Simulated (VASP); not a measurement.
Set up this calculation in VASP 6.6.1, as the native input.

```yaml
Task: single point
Functional: PBE
Potentials_or_basis: VASP PAW PBE potentials, release 64 (Mg, Zn, O)
Cutoff: 520 eV
k_mesh: 9 × 9 × 6
Occupations: gaussian, width 0.02 eV
Spin: no spin polarisation
Dipole_correction: no
Further_INCAR_settings: ALGO = Normal; EDIFF = 1e-06; NBANDS = 21
```

The structure of MgZnO2 lies in POSCAR:

```
MgZnO2
1.0
    3.2988138920      0.0000000000      0.0000000000
   -1.6494069460      2.8568566328      0.0000000000
    0.0000000000      0.0000000000      5.2033672417
Mg Zn O
1 1 2
Direct
    0.3333333333      0.6666666667      0.4968279796
    0.6666666667      0.3333333333      0.0037510669
    0.3333333333      0.6666666667      0.8823873576
    0.6666666667      0.3333333333      0.3890335960
```

The cell comes from a database or a generator and needn't be the stable form of this composition.

One way to write it, as run:

INCAR

```
SYSTEM = MgZnO2
ALGO = Normal ; EDIFF = 1E-6
ENCUT = 520 ; GGA = PE
ISIF = 2 ; ISMEAR = 0
LASPH = .True. ; LCHARG = .True.
LELF = .True. ; LREAL = .False.
LVHAR = .True. ; LWAVE = .False.
NBANDS = 21 ; NELM = 100
PREC = Accurate ; SIGMA = 0.02
```

KPOINTS

```
k-points
0
Gamma
  9 9 6
  0 0 0
```

Potentials or basis: VASP PAW PBE potentials, release 64 (Mg, Zn, O).

The run is started by

```console
$ cat potpaw_PBE.64/Mg/POTCAR potpaw_PBE.64/Zn/POTCAR potpaw_PBE.64/O/POTCAR > POTCAR
$ mpirun -np 1 vasp_std > vasp.out
```

Results of the run:

* Pressure: 0.2 GPa
* Largest force: 0.063 eV/Å
* Band gap on the k mesh: 1.72 eV, direct

Caveat: an odd mesh through Γ misses points on the zone boundary, where band edges often lie.

Run time: 35 s on 1 thread of Intel(R) Xeon(R) 6975P-C (Granite Rapids) (shared host), peak memory 0.22 GiB.
